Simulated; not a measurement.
A plane-wave DFT run (scalar-relativistic PAW potentials unless the input names others): input and command.

```yaml
crystal:
  lattice:
    - [4.7752235565, 0.0, -0.0040221615]
    - [0.0, 2.9402625448, 0.0]
    - [-0.2994837064, 0.0, 8.142132908]
  atoms:
    - { symbol: Ti, position: [0.7376429692, 0.5, 0.0849305079] }
    - { symbol: Ti, position: [0.2520076969, 0.5, 0.5715926774] }
    - { symbol: Ti, position: [0.2623570308, 0.5, 0.9150694921] }
    - { symbol: Ti, position: [0.7479923031, 0.5, 0.4284073226] }
    - { symbol: Ti, position: [0.7349145531, 0.0, 0.7569857922] }
    - { symbol: Ti, position: [0.2650854469, 0.0, 0.2430142078] }
    - { symbol: O, position: [0.6947203733, 0.0, 0.2576884982] }
    - { symbol: O, position: [0.3052796267, 0.0, 0.7423115018] }
    - { symbol: O, position: [0.0, 0.0, 0.0] }
basis:
  ecutwfc: 420
kpoints:
  mp_grid: { grid: [8, 12, 6] }
hamiltonian:
  xc: pbe
  hubbard: { sites: [{ species: O, l: f, u_eff: 30.0 }] }
scf:
  occupations: { method: gaussian, width: 0.1 }
  max_iter: 100
output:
  forces: true
  eigenvalues: true
  stress: true
```

```bash
dft run input.yaml --threads 1 --pin off --max-ram 2560MiB --backend cpu --events-out ev --progress --plain --runs-dir out
```

Task: What is wrong with this input?

Result: The program refuses it, because of a U on a shell that isn't there (hamiltonian.hubbard: not typed → {"sites": [{"species": "O", "l": "f", "u_eff": 30.0}]}). Without that key it is accepted.

Abridged log:
```
Error: inconsistent input (hamiltonian.hubbard.sites[].l, hamiltonian.hubbard.sites[].shell): the file of O doesn't list 4f, and it can't be added: PBE doesn't bind the shell 4f of the free atom, whose level lies at +1.15 eV. Type an atom or ion with it (hamiltonian.pseudopotentials.projection_atoms), take another file or name another shell
```